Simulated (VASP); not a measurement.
Set up this calculation in VASP 6.6.1, as the native input.

```yaml
Task: single point
Functional: PBE
Potentials_or_basis: VASP PAW PBE potentials, release 64 (Sb_d_GW, Mg_GW)
Cutoff: 450 eV
k_mesh: 3 × 3 × 3
Occupations: gaussian, width 0.02 eV
Spin: no spin polarisation
Further_INCAR_settings: ALGO = Normal; EDIFF = 1e-06
```

The structure of MgSb lies in POSCAR:

```
MgSb
1.0
    3.6963710873      0.0000000000      0.0000000000
   -1.8481855437      3.2011512635      0.0000000000
    0.0000000000      0.0000000000      4.3380520000
Sb Mg
1 1
Direct
    0.6666666667      0.3333333333      0.5000000000
    0.0000000000      0.0000000000      0.0000000000
```

The cell comes from a database or a generator and needn't be the stable form of this composition.

One way to write it, as run:

INCAR

```
PREC = Accurate
ENCUT = 450
EDIFF = 1E-6
ISMEAR = 0
SIGMA = 0.02
LREAL = F
LASPH = T
NELM = 60
ALGO = Normal
ISIF = 2
LWAVE = F
LCHARG = F
GGA = PE
```

KPOINTS

```
Automatic mesh
0
Gamma
  3 3 3
```

Potentials or basis: VASP PAW PBE potentials, release 64 (Sb_d_GW, Mg_GW).

Launch:

```sh
$ cat potpaw_PBE.64/Sb_d_GW/POTCAR potpaw_PBE.64/Mg_GW/POTCAR > POTCAR
$ mpirun -np 1 vasp_std > vasp.out
```

It gave:

| Item | Value |
| --- | --- |
| Pressure | 1.3 GPa |
| Band gap on the k mesh | none (metal or under the smearing width) |

Caveat: the k mesh is coarse (spacing up to 0.65 Å⁻¹), so the values aren't converged.

It took 9.5 s on 1 thread of Intel(R) Xeon(R) Platinum 8259CL CPU @ 2.50GHz (Skylake/Cascade Lake), on a shared host, peak memory 0.16 GiB.
